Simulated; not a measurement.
# MoPt (P-6m2): convergence with ecutrho ratio

Aim: find how far ecutrho ratio must go before the results for MoPt settle, at LDA. This setting moves, with any that are tied to it; all else stays.

All numbers are computed with an electronic-structure code; they aren't measurements. Logs are shortened: lines on timing, memory, paths and dates and some standing lists are left out, and cuts for length are marked.

## 1. The crystal as given

Symmetry: P-6m2, No. 187, hexagonal system. Conventional cell: a = 2.821 Å, b = 2.821 Å, c = 4.527 Å, α = 90.00°, β = 90.00°, γ = 120.00°. Around Pt (site symmetry -6m2) lie 6 Mo at 2.79 Å and 6 Pt at 2.82 Å. Around Mo (site symmetry -6m2) lie 6 Pt at 2.79 Å and 6 Mo at 2.82 Å.

The cell comes from a database or a generator and needn't be the stable form of this composition.

## 2. With ecutrho ratio 4

Contents of input.yaml:

```yaml
crystal:
  lattice:
    - [2.8214747274, 0.0, 0.0]
    - [-1.4107373637, 2.44346879, 0.0]
    - [0.0, 0.0, 4.527088]
  atoms:
    - { symbol: Pt, position: [0.3333333333, 0.6666666667, 0.5] }
    - { symbol: Mo, position: [0.6666666667, 0.3333333333, 0.0] }
hamiltonian:
  xc: lda
  pseudopotentials: { kind: paw }
kpoints:
  mp_grid: { grid: [9, 9, 5] }
scf:
  occupations: { method: cold, width: 0.05 }
output:
  forces: true
  stress: true
  eigenvalues: true
basis:
  ecutrho_ratio: 4
```

Potentials or basis: built-in PAW.

Launch:

```
> dft run input.yaml --threads 2 --pin off --max-ram 5632MiB --backend cpu --events-out ev --progress --plain --runs-dir out
```

Wall time 0.87 s (2 threads of Arm Neoverse V2, shared host); peak memory 0.29 GiB.

Results:

* Free energy: -17088.1476 eV
* Pressure: -15.7 GPa
* Band gap on the k mesh: none (metal or under the smearing width)

## 3. With ecutrho ratio 5

Edit input.yaml of step 2 so:

```diff
@@ -20,2 +20,2 @@
 basis:
-  ecutrho_ratio: 4
+  ecutrho_ratio: 5
```

Potentials or basis: built-in PAW.

Launch:

```
> dft run input.yaml --threads 2 --pin off --max-ram 5632MiB --backend cpu --events-out ev --progress --plain --runs-dir out
```

Wall time 0.89 s (2 threads of Arm Neoverse V2, shared host); peak memory 0.3 GiB.

Results:

* Free energy: -17088.1476 eV
* Pressure: -15.7 GPa
* Band gap on the k mesh: none (metal or under the smearing width)

## 4. With ecutrho ratio 6

Edit input.yaml of step 3 so:

```diff
@@ -20,2 +20,2 @@
 basis:
-  ecutrho_ratio: 5
+  ecutrho_ratio: 6
```

Launch:

```
> dft run input.yaml --threads 2 --pin off --max-ram 5632MiB --backend cpu --events-out ev --progress --plain --runs-dir out
```

Wall time 0.89 s (2 threads of Arm Neoverse V2, shared host); peak memory 0.3 GiB.

Results:

```
Free energy            : -17088.1476 eV
Pressure               : -15.7 GPa
Band gap on the k mesh : none (metal or under the smearing width)
```

## 5. With ecutrho ratio 8

Edit input.yaml of step 4 so:

```diff
@@ -20,2 +20,2 @@
 basis:
-  ecutrho_ratio: 6
+  ecutrho_ratio: 8
```

Launch:

```
> dft run input.yaml --threads 2 --pin off --max-ram 5632MiB --backend cpu --events-out ev --progress --plain --runs-dir out
```

It took 0.91 s on 2 threads of Arm Neoverse V2, shared host; peak memory 0.31 GiB.

Results (log left out):

- Free energy: -17088.1476 eV
- Pressure: -15.7 GPa
- Band gap on the k mesh: none (metal or under the smearing width)

## 6. With ecutrho ratio 10

Edit input.yaml of step 5 so:

```diff
@@ -20,2 +20,2 @@
 basis:
-  ecutrho_ratio: 8
+  ecutrho_ratio: 10
```

Potentials or basis: built-in PAW.

Launch:

```
> dft run input.yaml --threads 2 --pin off --max-ram 5632MiB --backend cpu --events-out ev --progress --plain --runs-dir out
```

Run time: 0.92 s. Hardware: 2 threads of Arm Neoverse V2, shared host; peak memory 0.31 GiB.

It converged, with:

```
Free energy            : -17088.1476 eV
Pressure               : -15.7 GPa
Band gap on the k mesh : none (metal or under the smearing width)
```

## 7. With ecutrho ratio 12

Edit input.yaml of step 6 so:

```diff
@@ -20,2 +20,2 @@
 basis:
-  ecutrho_ratio: 10
+  ecutrho_ratio: 12
```

Potentials or basis: built-in PAW.

Launch:

```
> dft run input.yaml --threads 2 --pin off --max-ram 5632MiB --backend cpu --events-out ev --progress --plain --runs-dir out
```

The log of the run:

```text
Warning: RAYON_NUM_THREADS=2 ignored (pool sized by the plan → 2); use --threads N
Engine: dft, aarch64-unknown-linux-gnu
Pseudopotentials: kind: paw
Pseudopotential: Pt, paw, valence charge 18, recommended cutoff 420 eV (normal), Pt.paw
Pseudopotential: Mo, paw, valence charge 14, recommended cutoff 420 eV (normal), Mo.paw
Functional definition: SPW92
  exchange = slater_x
  correlation = pw_c
Crystal: 2 atoms, lattice volume = 31.211 Å³
Basis set: ecut = 420 eV, 615 PW (Γ)
Bands: 20, of which v1, the nominal top of the filled ones, is band 16 counted from 1 (15 counted from 0)
Symmetry: 12 space group operations
Space group: P-6m2 (ITA 187), of the structure as read, at distance tolerance 3.1e-5 Å
k-points: 36 of 405 (time reversal used)
Non-local potential: Pt, projectors of the file, l = 0: 3, l = 1: 2, l = 2: 2, l = 3: 1
Non-local potential: Mo, projectors of the file, l = 0: 3, l = 1: 2, l = 2: 2, l = 3: 1
PAW form: soft (Blöchl's): semilocal exchange-correlation on the pseudo side does not see the compensation charge
PAW frozen core: Pt, regenerated for the run's functional, and the local potential with it (the file was generated under x = pbe(κ = 0.804, μ = 0.2195149727645171), c = pbe(β = 0.06672455060314922))
PAW frozen core: Mo, regenerated for the run's functional, and the local potential with it (the file was generated under x = pbe(κ = 0.804, μ = 0.2195149727645171), c = pbe(β = 0.06672455060314922))
PAW one-centre angular grid: Pt, 590 points (default); XC on 64 Gauss nodes
PAW one-centre angular grid: Mo, 590 points (default); XC on 64 Gauss nodes
Initial density: superposition of atomic densities (neutral atoms: chi_scale 0, normalization atom), corrected by the library's trained network
Initial wavefunctions: pseudopotential atomic-orbital guess
Functional: x = slater, c = lda
SCF iter   1: F=—  HF=-17088.151206 eV  |F-HF|=—  |Δ(HF+E_count)|=         —  Δρ=1.15e-2  dr2=2.80e-2  ethr=1.77e-3  ⟨swp⟩=5.2  Hψ=2943  notcnv=0
preconditioner: auto → none  [metal: Δε(μ)=0.033 eV  Ē_g=6.177 eV  σ=0.050 eV  W_gap=0.44  n_scr=8 (ndim 8)  ℏωp=26.6 eV  f_vac=0.000  D(μ)=3.71/eV (n_scr^D=42)  sad-step TF]
SCF iter   2: F=—  HF=-17088.150323 eV  |F-HF|=—  |Δ(HF+E_count)|=   8.82e-4  S|Δr|=    0.00e0  Δρ=7.08e-3  dr2=2.08e-2  ethr=8.74e-5  ⟨swp⟩=1.1  Hψ=1010  notcnv=0
SCF iter   3: F=—  HF=-17088.147623 eV  |F-HF|=—  |Δ(HF+E_count)|=   2.70e-3  S|Δr|=    0.00e0  Δρ=9.72e-4  dr2=1.93e-4  ethr=6.50e-5  ⟨swp⟩=1.4  Hψ=739  notcnv=0
SCF iter   4: F=—  HF=-17088.147612 eV  |F-HF|=—  |Δ(HF+E_count)|=   1.08e-5  S|Δr|=    0.00e0  Δρ=3.07e-4  dr2=5.81e-5  ethr=6.02e-7  ⟨swp⟩=2.8  Hψ=1233  notcnv=0
SCF iter   5: F=—  HF=-17088.147596 eV  |F-HF|=—  |Δ(HF+E_count)|=   1.68e-5  S|Δr|=    0.00e0  Δρ=8.04e-5  dr2=4.74e-6  ethr=1.82e-7  ⟨swp⟩=1.6  Hψ=920  notcnv=0
SCF iter   6: F=-17088.147595 eV  HF=-17088.147595 eV  |F-HF|=4.66e-8  |Δ(HF+E_count)|=   3.96e-7  S|Δr|=    0.00e0  Δρ=1.20e-5  dr2=6.14e-8  ethr=3.13e-10  ⟨swp⟩=4.2  Hψ=2826  notcnv=0
SCF 1 converged in 6 iterations: F = -17088.147595 eV  dr2 = 6.14e-8
SCF converged after 6 iterations
Stability not checked: this state was not tested for a lower state beside it, because cold or Methfessel-Paxton smearing, or corrected tetrahedra, fill the levels in a way that the test cannot read (fill_not_monotonic; see scf.lower_state_search)
Free energy (F): -17088.147595 eV
Harris-Foulkes:  -17088.147595 eV  (|F-HF|=4.66e-8)
Internal energy: -17088.146402 eV  (E = F + TS)
E sigma→0 (E₀):  -17088.147198 eV
Entropy (-TS):   -0.001193 eV (-0.597 meV/atom)
Fermi energy:    21.542891 eV
--- Per-component energies (eV) ---
  E_band       = -214.351052
  E_kinetic    = 1077.760745
  E_local      = -2376.318908  (includes V_loc(G=0)·N_el)
  E_nonlocal   = 353.037850
  E_hartree    = 852.038894
  E_xc         = -442.710454
  E_vxc        = -531.256871  (∫ρ·V_xc dr)
  E_paw        = -12266.399750  (= ΣΔE_a)
  E_vpaw       = -441.646385  (= ΣTr[D̂ρ^β])
  E_aug_tail   = 0.000002  (compensation charges beyond the density's cutoff)
  E_ewald      = -4286.491468
  E_core_change = 0.936686  (= ΣΔE_core)
  E_smearing   = -0.001193  (= −TS)
  E_closure    = 0.000000  (closes the sum)
  Σ components = -17088.147595   (vs F -17088.147595, Δ=0.00e0)
--- Forces (eV/Å), atoms counted from 1 ---
  atom   1  Pt     0.00000000     0.00000000     0.00000000
  atom   2  Mo     0.00000000    -0.00000000     0.00000000
  max |Σ_I F_I| component: 1.85e-17 eV/Å
--- Stress (GPa, compression-positive) ---
      -15.405856       0.000000       0.000000
        0.000000     -15.405856       0.000000
        0.000000       0.000000     -16.312745
  P = ⅓ Tr σ = -15.7082 GPa (-157.082 kbar)
--- Band table (eV; the first three rows and the last of 36) ---
  k-point 0: bands = ["-77.4484", "-39.3775", "-31.7059", "-31.3304", "-31.3304", "-13.6033", "-12.8859", "-12.8859", "12.3735", "15.2968", "17.8855", "17.8855", "19.1797", "19.2643", "19.2643", "20.9493", "20.9493", "21.9481", "23.7188", "23.7188"]
  k-point 1: bands = ["-77.4484", "-39.3785", "-31.7031", "-31.3304", "-31.3304", "-13.6146", "-12.8861", "-12.8861", "12.7153", "15.4526", "17.8269", "17.8269", "18.8524", "19.1761", "19.1761", "20.8636", "21.1790", "21.1790", "23.7296", "23.7296"]
  k-point 2: bands = ["-77.4484", "-39.3800", "-31.6984", "-31.3303", "-31.3303", "-13.6327", "-12.8864", "-12.8864", "13.4004", "15.9070", "17.7556", "17.7556", "17.7803", "19.0101", "19.0101", "19.7015", "21.6264", "21.6264", "23.6604", "23.6604"]
  k-point 35: bands = ["-77.4294", "-39.2044", "-31.6611", "-31.5413", "-31.5385", "-13.5991", "-13.5978", "-13.4379", "16.4692", "16.5841", "16.7785", "17.2576", "17.5882", "19.9886", "20.5759", "21.1975", "21.8410", "23.7227", "27.9687", "28.2166"]
```

Run time: 0.94 s. Hardware: 2 threads of Arm Neoverse V2, shared host; peak memory 0.32 GiB.

What came out:

| Item | Value |
| --- | --- |
| Free energy | -17088.1476 eV |
| Pressure | -15.7 GPa |
| Band gap on the k mesh | none (metal or under the smearing width) |

## 8. The series at a glance

```tsv
ecutrho ratio	energy less the tightest run, at zero smearing (meV/atom)	SCF cycles	CPU time (s)	peak memory (GiB)
4	0.00	6	1.6	0.29
5	0.00	6	1.6	0.3
6	0.00	6	1.6	0.3
8	0.00	6	1.7	0.31
10	0.00	6	1.7	0.31
12	0.00	6	1.7	0.32
```

Against the tightest run, the energy stays within 1 meV/atom from 4 on. The tightest run that finished is the yardstick and may itself not be fully converged.

Caveats: so large a pressure means that the cell lies far from this level's equilibrium, or that cutoff or potentials fall short; the PAW data sets come from PBE, with cores solved anew for the run's functional, which leaves a small shift of forces and pressure.
